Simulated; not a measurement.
# CoPS3: the effect of fixed moment

CoPS3:

```
Co S P
1.0
     2.88521   -4.99643    0.00000
     2.88521    4.99643    0.00000
    -1.92947    0.00000    6.58267
Co S P
2 6 2
Direct
  0.66672 0.33328 0.50000
  0.33328 0.66672 0.50000
  0.92730 0.57261 0.28261
  0.42739 0.07270 0.71739
  0.71890 0.71890 0.71815
  0.28110 0.28110 0.28185
  0.57261 0.92730 0.28261
  0.07270 0.42739 0.71739
  0.94434 0.94434 0.33568
  0.05566 0.05566 0.66432
```

The cell is a database's computed one.

Alike in all runs:

| Property | Result |
| --- | --- |
| Program | unnamed code |
| Task | single point |
| Functional | PBEsol |
| Potentials or basis | built-in PAW |
| Cutoff | 420 eV (not typed: the program's choice for these potentials) |
| k mesh | 5 × 5 × 4 |
| Occupations | fermi-dirac, width 0.05 eV |

```csv
fixed moment,spin,starting moments,energy over the lowest run (meV/atom),pressure (GPa),largest force (eV/Å)
0,"collinear spin, program default start",-,5.2,-3.5,0.67
1,"collinear spin, ferromagnetic start","[0.5, 0.5, 0.0, 0.0, 0.0, 0.0, 0.0, 0.0, 0.0, 0.0] μB",3.4,-3.4,0.58
2,"collinear spin, ferromagnetic start","[1.0, 1.0, 0.0, 0.0, 0.0, 0.0, 0.0, 0.0, 0.0, 0.0] μB",0.0,-3.1,0.38
3,"collinear spin, ferromagnetic start","[1.5, 1.5, 0.0, 0.0, 0.0, 0.0, 0.0, 0.0, 0.0, 0.0] μB",26.0,-2.1,0.11
4,"collinear spin, ferromagnetic start","[2.0, 2.0, 0.0, 0.0, 0.0, 0.0, 0.0, 0.0, 0.0, 0.0] μB",?,?,?
5,"collinear spin, ferromagnetic start","[2.5, 2.5, 0.0, 0.0, 0.0, 0.0, 0.0, 0.0, 0.0, 0.0] μB",80.6,0.4,0.53
6,"collinear spin, ferromagnetic start","[3.0, 3.0, 0.0, 0.0, 0.0, 0.0, 0.0, 0.0, 0.0, 0.0] μB",112.3,1.7,0.83
8,"collinear spin, ferromagnetic start","[4.0, 4.0, 0.0, 0.0, 0.0, 0.0, 0.0, 0.0, 0.0, 0.0] μB",341.3,5.7,0.68
```

What does the run with fixed moment 4 give?

Energy over the lowest run 53.5 meV/atom; pressure -0.9 GPa; largest force 0.24 eV/Å.

Worked out: A parabola through the other rows of the energy over the lowest run, of slope 38.2 meV/atom per unit of fixed moment there, gives 35.4 meV/atom, against the run's 53.5. A parabola through the other rows of the pressure, of slope 1.17 GPa per unit of fixed moment there, gives -1.1 GPa, against the run's -0.9. The largest force follows no smooth curve through the other rows.

Caveats: this functional lacks dispersion, which binds the layers, so the pressure and a relaxed spacing across them are unreliable; the total moment is fixed, so each spin has its own Fermi level; the PAW data sets come from PBE, with cores solved anew for the run's functional, which leaves a small shift of forces and pressure; the thresholds are loose for stress.

Timing: 8 timed runs behind this (PBEsol single point; inputs of 10 atoms) needed 6.8 to 18 s of wall time each (median 15 s), on 4 threads of Arm Neoverse V2. Launch command: `dft run input.yaml --threads 4 --pin off --max-ram 11264MiB --backend cpu --events-out ev --progress --plain --runs-dir out`. The hosts were shared, and the program was a development build.
